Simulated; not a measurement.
Input for the program (plane-wave DFT, PAW):

```yaml
crystal:
  lattice:
    - [1.6370924513, -2.2714112993, -0.0944169138]
    - [1.6370924513, 2.2714112993, 0.0944169138]
    - [0.0, 0.1700288601, 4.1702553453]
  atoms:
    - { symbol: Ti, position: [0.51260463, 0.48739537, 0.518907197] }
    - { symbol: Mo, position: [-0.01260463, 0.01260463, -0.018907197] }
basis:
  ecutwfc: 420
kpoints:
  mp_grid: { grid: [14, 14, 10] }
hamiltonian:
  xc: pbe
scf:
  occupations: { method: gaussian, width: 0.1 }
output:
  forces: true
  stress: true
  eigenvalues: true
```

It can be run as
```bash
dft run input.yaml --threads 1 --pin off --backend cpu --events-out ev --progress --plain --runs-dir out  # memory cap (--max-ram) not shown
```

These are results of an electronic-structure code, DFT PBE, scalar-relativistic, plane waves, PAW, not measurements.

Part of what the program printed, abridged (final results; tables in files aren't shown):

```
SCF 1 converged in 7 iterations: F = -7455.630469 eV  dr2 = 1.04e-8
SCF converged after 7 iterations
Free energy (F): -7455.630469 eV
Harris-Foulkes:  -7455.630469 eV  (|F-HF|=6.55e-9)
Internal energy: -7455.620248 eV  (E = F + TS)
E sigma→0 (E₀):  -7455.625358 eV
Entropy (-TS):   -0.010222 eV (-5.111 meV/atom)
Fermi energy:    17.920014 eV
--- Per-component energies (eV) ---
  E_band       = -190.068490
  E_kinetic    = 718.411615
  E_local      = -1564.898324  (includes V_loc(G=0)·N_el)
  E_nonlocal   = 152.108261
  E_hartree    = 586.737843
  E_xc         = -282.354752
  E_vxc        = -352.860302  (∫ρ·V_xc dr)
  E_paw        = -4249.802249  (= ΣΔE_a)
  E_vpaw       = -316.306322  (= ΣTr[D̂ρ^β])
  E_aug_tail   = 0.000168  (compensation charges beyond the density's cutoff)
  E_ewald      = -2815.822810
  E_smearing   = -0.010222  (= −TS)
--- Forces (eV/Å), atoms counted from 1 ---
  atom   1  Ti     0.00000000     0.50732160    -1.31462922
  atom   2  Mo     0.00000000    -0.50731996     1.31463390
--- Stress (GPa, compression-positive) ---
        4.187656       0.000000       0.000000
        0.000000      11.083293      -6.662676
        0.000000      -6.662674      10.975764
  P = ⅓ Tr σ = 8.7489 GPa (87.489 kbar)
--- Band table (eV; the first three rows and the last of 534) ---
  k-point 0: bands = ["-42.4841", "-38.3730", "-16.7917", "-16.2838", "-16.0887", "-14.4371", "-14.4001", "-14.3253", "11.5084", "13.8553", "15.4818", "17.1914", "18.2394", "18.9252", "19.7639", "20.2112", "20.9286"]
  k-point 1: bands = ["-42.4837", "-38.3738", "-16.7760", "-16.2806", "-16.0887", "-14.4574", "-14.4044", "-14.3254", "11.6242", "13.9014", "15.5151", "17.2795", "18.2553", "18.8666", "19.7279", "20.0670", "20.8069"]
  k-point 2: bands = ["-42.4825", "-38.3760", "-16.7338", "-16.2722", "-16.0885", "-14.5118", "-14.4158", "-14.3256", "11.9577", "14.0217", "15.6093", "17.5199", "18.2536", "18.7290", "19.4959", "19.7624", "20.5476"]
  k-point 533: bands = ["-42.3083", "-38.2532", "-17.0360", "-16.6590", "-16.4364", "-14.9385", "-14.7114", "-14.5563", "14.3282", "15.1111", "16.2414", "16.8974", "17.3482", "19.1150", "19.1494", "20.0511", "22.1197"]
```

The calculation finished and met its thresholds.

The PBE single point behind this (2 atoms in its input) needed 18 s on one thread (processor not recorded). The program was a development build.
